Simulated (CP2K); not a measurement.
Here is a CP2K 2026.2 calculation.

Contents of feo_scf.inp:

```
&GLOBAL
  PROJECT feo_scf
  RUN_TYPE ENERGY_FORCE
  PRINT_LEVEL LOW
&END GLOBAL
&FORCE_EVAL
  METHOD QS
  STRESS_TENSOR ANALYTICAL
  &DFT
    BASIS_SET_FILE_NAME BASIS_MOLOPT_UZH
    POTENTIAL_FILE_NAME POTENTIAL_UZH
    UKS T
    MULTIPLICITY 5
    &MGRID
      CUTOFF 600
      REL_CUTOFF 60
      NGRIDS 5
    &END MGRID
    &QS
      METHOD GPW
      EPS_DEFAULT 1.0E-10
    &END QS
    &KPOINTS
      SCHEME MONKHORST-PACK 11 11 11
      GAMMA_CENTERED T
      SYMMETRY T
      SYMMETRY_BACKEND SPGLIB
    &END KPOINTS
    &SCF
      SCF_GUESS ATOMIC
      EPS_SCF 1.0E-6
      MAX_SCF 150
      ADDED_MOS 13 17
      CHOLESKY OFF
      EPS_EIGVAL 1.0E-7
      &DIAGONALIZATION ON
        ALGORITHM STANDARD
      &END DIAGONALIZATION
      &MIXING ON
        METHOD PULAY_MIXING
        ALPHA 0.4
        BETA 1.5
        NBUFFER 6
      &END MIXING
      &SMEAR ON
        METHOD FERMI_DIRAC
        ELECTRONIC_TEMPERATURE 580.23
      &END SMEAR
    &END SCF
    &XC
      &XC_FUNCTIONAL
        &PBE
          PARAMETRIZATION PBESOL
        &END PBE
      &END XC_FUNCTIONAL
    &END XC
    &PRINT
      &KPOINTS ON
      &END KPOINTS
      &MULLIKEN ON
      &END MULLIKEN
      &MO ON
        ENERGIES T
        OCCUPATION_NUMBERS T
        &EACH
          QS_SCF 0
        &END EACH
        ADD_LAST NUMERIC
      &END MO
      &LOWDIN ON
      &END LOWDIN
      &HIRSHFELD ON
        SHAPE_FUNCTION DENSITY
      &END HIRSHFELD
      &E_DENSITY_CUBE ON
        STRIDE 2
      &END E_DENSITY_CUBE
      &V_HARTREE_CUBE ON
        STRIDE 2
      &END V_HARTREE_CUBE
      &ELF_CUBE ON
        STRIDE 2
      &END ELF_CUBE
    &END PRINT
  &END DFT
  &SUBSYS
    &CELL
      A 3.0698575869 0.0000000000 0.0000000000
      B 1.5669755359 2.6398131134 0.0000000000
      C 1.5669755359 0.8921008064 2.4845058714
      PERIODIC XYZ
    &END CELL
    &COORD
      SCALED
      Fe  0.0000000000 0.0000000000 0.0000000000
      O   0.5000000000 0.5000000000 0.5000000000
    &END COORD
    &KIND Fe
      BASIS_SET TZVP-MOLOPT-PBE-GTH-q16
      POTENTIAL GTH-PBE-q16
      MAGNETIZATION 4.5
    &END KIND
    &KIND O
      BASIS_SET TZVP-MOLOPT-PBE-GTH-q6
      POTENTIAL GTH-PBE-q6
    &END KIND
    &PRINT
      &ATOMIC_COORDINATES ON
      &END ATOMIC_COORDINATES
      &CELL ON
      &END CELL
    &END PRINT
  &END SUBSYS
  &PRINT
    &FORCES ON
    &END FORCES
    &STRESS_TENSOR ON
    &END STRESS_TENSOR
  &END PRINT
&END FORCE_EVAL
```

Potentials or basis: POTENTIAL_UZH Fe GTH-PBE-q16, O GTH-PBE-q6; TZVP-MOLOPT-PBE-GTH basis.

The run is started by

```sh
$ OMP_NUM_THREADS=1 cp2k.psmp -i feo_scf.inp -o feo_scf.out
```

**Question.** Estimate the Hirshfeld charges.

**Answer.** Fe +0.23; O -0.23 e.

**Question.** Predict the pressure.

**Answer.** -8.5 GPa.

**Question.** What does it give for the Mulliken charges?

**Answer.** Fe +1.32; O -1.32 e.

Stress tensor (GPa, compression positive):
```
-8.85 -0.36 -0.25
-0.36 -8.42 -0.14
-0.25 -0.14 -8.32
```

Caveat: the potentials were made for another functional, which shifts forces and pressure; the basis of atomic orbitals isn't converged, which shifts pressures, moduli and gaps; a cell with one magnetic atom can't hold antiferromagnetic order, which such compounds often take.

Cost: the PBEsol single point behind this (2 atoms in its input) needed 3 min (wall time) on one thread of Arm Neoverse V2. The host was shared with other jobs, which can slow a run.
